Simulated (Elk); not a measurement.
Te2Mo:

```
CELL_PARAMETERS angstrom
3.51820 0.00000 0.00000
-1.75910 3.04685 0.00000
0.00000 0.00000 13.97360
ATOMIC_POSITIONS crystal
Te 0.66667 0.33333 0.37900
Te 0.33333 0.66667 0.87900
Te 0.66667 0.33333 0.12100
Te 0.33333 0.66667 0.62100
Mo 0.66667 0.33333 0.75000
Mo 0.33333 0.66667 0.25000
```

Base run:

```yaml
Program: Elk 11.2.3 (patched build)
Functional: TB-mBJ
Potentials_or_basis: APW+lo
rgkmax: 8
k_mesh: 9 × 9 × 2
Occupations: fermi-dirac, width 0.05 eV
Spin: no spin polarisation
```

Its results: band gap on the k mesh 0.88 eV, indirect (least direct gap 1.07 eV).

**Question.** The run is repeated on the same cell with these changes: functional from TB-mBJ to PBEsol. What comes out?

**Answer.** Band gap on the k mesh 0.76 eV, indirect (least direct gap 1.04 eV).

Caveats: spin-orbit coupling is left out, which moves the levels of the heavy elements; this is a model potential without an energy functional, so only levels have meaning (some runs).

A k mesh can miss the band edges.

Not every run made on this cell is shown here.

Wall-clock times with 6 atoms in the input: PBEsol band structure, 70 s; TB-mBJ band structure, 14 min. They ran on 8 threads of Arm Neoverse V1. Launch command: `OMP_NUM_THREADS=8 elk`. Each time covers all that its run computed. The hosts were shared with other jobs, which can slow a run.
